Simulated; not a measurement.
# LiMg: moving Li off its site

LiMg, P4/mmm, a = 3.378 Å, c = 3.553 Å (as given, not relaxed at this level: 0.0 GPa). The structure is a Materials Project entry; whether it is the stable form wasn't checked. The program: PBE, PAW, 420 eV, Γ-centred 14×14×14 mesh on 2 atoms, Gaussian smearing 0.15 eV; no spin polarisation.

```
CELL_PARAMETERS angstrom
3.37819 0.00000 0.00000
0.00000 3.37819 0.00000
0.00000 0.00000 3.55261
ATOMIC_POSITIONS crystal
Li 0.00000 0.00000 0.00000
Mg 0.50000 0.50000 0.50000
```

Atom 1 (Li) moves by x along the unit vector (-0.567, -0.567, -0.597), with its periodic images; all else is held. y is the free energy of the cell over the start, F the force along the path summed over the moved atoms. Symmetry makes y even in x.

```tsv
x (Å)	y (meV)	F (eV/Å)
-0.5000	?	?
-0.2500	63.4	0.52
0.0000	0.0	0.00
0.1250	15.6	-0.25
0.1875	35.3	-0.38
0.3125	100.5	-0.67
0.3750	147.3	-0.83
0.4375	204.6	-1.01
```

Problem. Fit y = c2 x² + c4 x⁴ to the energies of the other rows, give the force constant, and predict energy and force of the missing row.

Solution. Least squares on the rows shown. y = 988.24 x² + 421.33 x⁴. The force constant is 2 c2 = 1.98 eV/Å² (for all images moving together, not for a lone atom). The force −dy/dx at the missing row is 1.20 eV/Å (computed 1.20). At x = -0.5000 the fit asked for gives 273.4 meV. The run gave 273.4 meV, the same to the digits shown.

Run times: 8 of the runs behind this (PBE single point; inputs of 2 atoms) needed 2.8 to 11 s of wall time each (median 11 s), on one thread (processor not recorded). Launch command: `dft run input.yaml --threads 1 --pin off --max-ram 1228MiB --backend cpu --events-out ev --progress --plain --runs-dir out`. The program was a development build.
